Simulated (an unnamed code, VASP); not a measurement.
## One calculation of SiRu, two programs

```
Ru Si
1.0
     2.85659    0.00000    0.00000
     0.00000    2.85659    0.00000
     0.00000    0.00000    2.85659
Ru Si
1 1
Direct
  0.00000 0.00000 0.00000
  0.50000 0.50000 0.50000
```

Change from the starting cell: volume scaled by 0.94.

Alike in both runs: task single point; functional PBE; k mesh 9 × 9 × 9; occupations fermi-dirac, width 0.05 eV; no spin polarisation.

|  | VASP | unnamed code |
| --- | --- | --- |
| version | VASP 6.6.1 | unnamed code |
| potentials or method | VASP PAW PBE potentials, release 64 (Ru_pv, Si) | unnamed-code PAW |
| plane-wave cutoff (eV) | 520 | 420 |
| valence electrons in the cell | 18 | 20 |

|  | VASP | unnamed code | unnamed code less VASP |
| --- | --- | --- | --- |
| gap on the k mesh at the Fermi level (eV) | none | none | - |
| pressure (GPa) | 25.8 | 25.8 | -0.07 |

A gap of «none» marks a metal or a gap that the smearing closes. The functional is the same, so the differences come from potentials, cutoffs and numerics. The two sets of potentials don't hold the same shells in valence.

Time and hardware:

- unnamed code: 0.7 s of wall time on 1 thread of an Intel Xeon at 2.3 GHz, started by `dft run input.yaml --threads 1 --pin off --max-ram 3584MiB --backend cpu --events-out ev --progress --plain --runs-dir out`.

Each time is that of a single run on a shared host, so it is rough. A run may also have computed things that aren't shown. The unnamed code was a development build. These times show the scale of the cost.
